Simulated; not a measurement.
# AlAs: energy along a strain

AlAs, F-43m, a = 5.661 Å (as given, not relaxed at this level: 2.6 GPa). The program: PBE, PAW, 420 eV, Γ-centred 8×8×8 mesh on 2 atoms, Gaussian smearing 0.05 eV; no spin polarisation. Cell vectors (Å): 0.000 2.830 2.830; 2.830 0.000 2.830; 2.830 2.830 0.000. The cell is strained by x per cent times the pattern (0 0 0 0 1 0) in the order xx yy zz yz xz xy (engineering shears), with fractional coordinates held. y is the free energy over the start, V0 = 22.675 Å³/atom. Symmetry makes y even in x.

```tsv
x (%)	y (meV/atom)
-2.00	?
-1.00	0.57
0.00	0.00
0.25	0.03
0.50	0.14
0.75	0.32
1.25	0.89
1.50	1.28
1.75	1.74
```

**Question.** Fit y = c2 x² + c4 x⁴ to the other rows, get the stiffness along the pattern, and predict the missing energy.

**Answer.** Least squares on the rows shown. y = 0.5700 x² − 0.0005625 x⁴. The clamped-ion stiffness p·C·p = 2 × 5.700 eV × 160.2 / 22.675 Å³ = 81 GPa, which is C55 in these axes (C44 of the cubic crystal) (second derivative at the start, which stands under stress). At x = -2.00 the fit asked for gives 2.27 meV/atom. The run gave 2.27 meV/atom, the same to the digits shown.

Time and hardware: 9 of the runs behind this (PBE single point; inputs of 2 atoms) took 1.2 to 3.4 s of wall time each (median 3.3 s), on one thread (processor not recorded). The program was a development build.
